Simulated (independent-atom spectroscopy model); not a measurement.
Sr₂VO₄: X-ray fluorescence

Material: Sr₂VO₄, density 5.208 g/cm³ (from a cell in the Crystallography Open Database). Simulated primary fluorescence of a thick homogeneous sample (Sherman equation, xraylib cascade cross sections); no secondary enhancement or detector response. Only a fixed set of main lines is modelled (Kα, Kβ; from Sc Lℓ, Lη, Lα, Lβ1-4,6,15, Lγ1-3; from Gd Mα and Mβ, which are rough), and Siegbahn partners within 80 eV are merged at their weighted mean. Lines under 1 keV or 0.3 % are left out.

Conditions: 15 keV photons, incidence 60°, take-off 40° from the surface.

```tsv
energy (keV)	assignment	relative intensity	depth (μm)
1.806	Sr Lα1,2	3.2	1.2
1.872	Sr Lβ1	1.7	1.4
4.950	V Kα1,2	100.0	4.2
5.427	V Kβ1,3	16.6	5.3
```

The depth is the 1/e sampling depth of each line in this geometry.

**Question.** How do the shares of the listed intensity compare with the atomic fractions?

**Answer.** V: 96.0 % of the intensity, 14.3 % of the atoms; Sr: 4.0 % of the intensity, 28.6 % of the atoms. Excitation, fluorescence yield and absorption in the matrix differ from line to line. No peak is listed for O (not excited, outside the range or under the cut).
